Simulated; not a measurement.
**Computed properties of NaLuS₂**

```yaml
crystal:
  lattice:
    - [1.93773, 1.11875, 6.59711]
    - [-1.93773, 1.11875, 6.59711]
    - [0.00000, -2.23750, 6.59711]
  atoms:
    - { symbol: Na, position: [0.00000, 0.00000, 0.00000] }
    - { symbol: Lu, position: [0.50000, 0.50000, 0.50000] }
    - { symbol: S, position: [0.75872, 0.75872, 0.75872] }
    - { symbol: S, position: [0.24128, 0.24128, 0.24128] }
```

Atom numbers follow the list: Na1, Lu2, S3, S4.

The cell is the one relaxed in the Materials Project (mp-9035), not relaxed further here; entries there can be hypothetical.

Spin–orbit coupling is left out, though it moves levels of the heavy atoms by tenths of an eV or more.

Levels of theory: DFT, r2SCAN, all-electron LAPW, scalar-relativistic; DFT, r2SCAN, PAW with the program's default frozen-core files, scalar-relativistic; DFT, r2SCAN, all-electron PAW with datasets made for the crystal, scalar-relativistic.

For LAPW: a Γ-centred 8×8×8 k mesh, Fermi–Dirac smearing of 0.02 eV, basis error target 1 meV/atom, no spin polarisation. PAW takes a cutoff of 500 eV at this cell (files made with PBE, cores remade for this functional). The crystal-made all-electron datasets (AE datasets) take a cutoff of 340 eV at this cell. The runs share mesh, smearing and spin set-up. Values come from LAPW unless marked.

Spin–orbit coupling is left out, which moves gradients at and beside heavy atoms by some per cent and at worst by a factor of two.

* Pressure at this cell: 0.54 GPa
* Band gap: 2.67 eV, indirect from Γ to F (0.5, 0, 0.5)
* Stress xx, yy, zz (compression positive): 0.57, 0.57, 0.49 GPa
* Largest force: 0.077 eV/Å on S3
* Smallest direct gap on the path: 3.66 eV
* Löwdin charges (with 0.10 e of the cell spilling out of the atomic basis, so their sizes and signs hang on that basis): Na1 0.70, Lu2 0.65, S3 -0.62 e
* Bader charges (from the PAW run): Na1 +0.87, Lu2 +1.99, S3 -1.43 e
* Field gradients Vzz (crystal-made datasets): Na1 -0.22 (η = 0.00), Lu2 2.78 (η = 0.00), S3 -0.08 (η = 0.00) in 10²¹ V/m²
* Volume per atom: 21.45 Å³

Run times: 3 timed runs behind this (inputs of 4 atoms) took 73 s to 1.7 min of wall time each, on one thread (processor not recorded). Launch command: `dft run input.yaml --threads 1 --pin off --max-ram 4096MiB --backend cpu --events-out ev --progress --plain --runs-dir out`. The program was a development build.
